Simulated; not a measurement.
## CsAu under changes of volume

One of the cells (38.600 Å³/atom); the others are scaled copies at fixed shape and fractional positions:

```
Au Cs
1.0
     4.25800    0.00000    0.00000
     0.00000    4.25800    0.00000
     0.00000    0.00000    4.25800
Au Cs
1 1
Direct
  0.00000 0.00000 0.00000
  0.50000 0.50000 0.50000
```

```yaml
Program: an electronic-structure code
Functional: PBEsol
Potentials_or_basis: built-in PAW
Cutoff: "420 eV (not typed: the program's choice for these potentials)"
k_mesh: 5 × 5 × 5
Occupations: fermi-dirac, width 0.05 eV
Spin: no spin polarisation
```

| volume (Å³/atom) | energy over the lowest point (meV/atom) | pressure (GPa) | gap on the mesh (eV) |
| --- | --- | --- | --- |
| 36.284 | 0.00 | -0.1 | 2.12 |
| 37.056 | 1.34 | -0.4 | 2.10 |
| 37.828 | 3.97 | -0.7 | 2.09 |
| 38.600 | 7.71 | -0.9 | 2.08 |
| 39.372 | 12.44 | -1.1 | 2.06 |
| 40.144 | 18.02 | -1.2 | 2.05 |
| 40.916 | ? | ? | ? |

Question: What does the run at 40.916 Å³/atom give?

Answer: Energy over the lowest point 24.35 meV/atom; pressure -1.4 GPa; gap on the mesh 2.04 eV.

Worked out: A Birch-Murnaghan fit of order 3 (a polynomial in V^(-2/3)) to the other rows has its minimum at 35.96 Å³/atom, just outside them, with B0 = V·E''(V) = 15.0 GPa and B' = 5.2. It gives 24.35 meV/atom at 40.916 Å³/atom, against the run's 24.35, and -dE/dV = -1.4 GPa, against -1.4. A straight line through the other rows of the gap, of slope -0.678 eV per unit of ln V, extrapolates to 2.04 eV, against the run's 2.04.

Energies are extrapolated to zero smearing.

Caveats: odd divisions of the mesh miss points on the zone boundary, where band edges often lie, so the gap on the mesh can be too wide; spin-orbit coupling is left out, which moves the levels of the heavy elements; the PAW data sets come from PBE, with cores solved anew for the run's functional, which leaves a small shift of forces and pressure.

A mesh can miss the band edges.

Cost: 7 timed runs behind this (PBEsol single point; inputs of 2 atoms) took 1.1 to 1.5 s of wall time each (median 1.3 s), on one thread of Intel Xeon at 2.3 GHz. Launch command: `dft run input.yaml --threads 1 --pin off --max-ram 3584MiB --backend cpu --events-out ev --progress --plain --runs-dir out`. The hosts were shared, and the program was a development build.
